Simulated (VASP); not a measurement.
**WO3: single point with PBE**

Crystal: WO3.

```
CELL_PARAMETERS angstrom
7.29800 0.00000 0.00000
-3.64900 6.32025 0.00000
0.00000 0.00000 3.89900
ATOMIC_POSITIONS crystal
W 0.00000 0.50000 0.00000
W 0.50000 0.50000 0.00000
W 0.50000 0.00000 0.00000
O 0.42400 0.21200 0.00000
O 0.21200 0.78800 0.00000
O 0.78800 0.57600 0.00000
O 0.57600 0.78800 0.00000
O 0.78800 0.21200 0.00000
O 0.21200 0.42400 0.00000
O 0.00000 0.50000 0.50000
O 0.50000 0.50000 0.50000
O 0.50000 0.00000 0.50000
```

- Program: VASP 6.6.1
- Task: single point
- Functional: PBE
- Potentials or basis: VASP PAW PBE potentials, release 64 (W_sv, O)
- Cutoff: 900 eV
- k mesh: 6 × 6 × 10
- Occupations: gaussian, width 0.05 eV
- Spin: no spin polarisation

```json
{
  "Pressure": "4.9 GPa",
  "Largest force": "0.148 eV/Å",
  "Band gap on the k mesh": "0.61 eV, indirect (least direct gap 1.51 eV)"
}
```

Forces in eV/Å, atoms in the order of the input:
```
W    0.000  0.000  0.000
W    0.000  0.000  0.000
W    0.000  0.000  0.000
O   -0.128 -0.074  0.000
O   -0.128  0.074  0.000
O    0.000  0.148  0.000
O    0.128  0.074  0.000
O    0.128 -0.074  0.000
O    0.000 -0.148  0.000
O    0.000  0.000  0.000
O    0.000  0.000  0.000
O    0.000  0.000  0.000
```

Stress tensor (GPa, compression positive):
```
11.05  0.00  0.00
 0.00 11.05  0.00
 0.00  0.00 -7.52
```

Levels at points of the mesh, in eV from the valence-band top:
```tsv
k point	band 45	band 46	band 47	band 48	band 49	band 50	band 51	band 52
(0.00, 0.00, 0.00)	-1.10	-0.94	-0.90	-0.90	0.61	0.73	0.73	2.44
(0.50, 0.00, 0.00)	-1.18	-0.92	-0.87	-0.82	0.69	2.58	2.65	2.66
(0.00, 0.00, 0.50)	-1.30	-0.07	0.00	0.00	2.47	2.47	3.78	3.83
(0.50, 0.00, 0.50)	-0.59	-0.54	-0.44	-0.03	2.70	3.57	3.81	4.19
```

Wall time 24 min on 1 thread of Intel(R) Xeon(R) Platinum 8259CL CPU @ 2.50GHz (Skylake/Cascade Lake), on a shared host, peak memory 0.97 GiB.

Caveat: spin-orbit coupling is left out, which moves the levels of the heavy elements. PBE gaps usually lie below the measured ones, often by a third to a half.
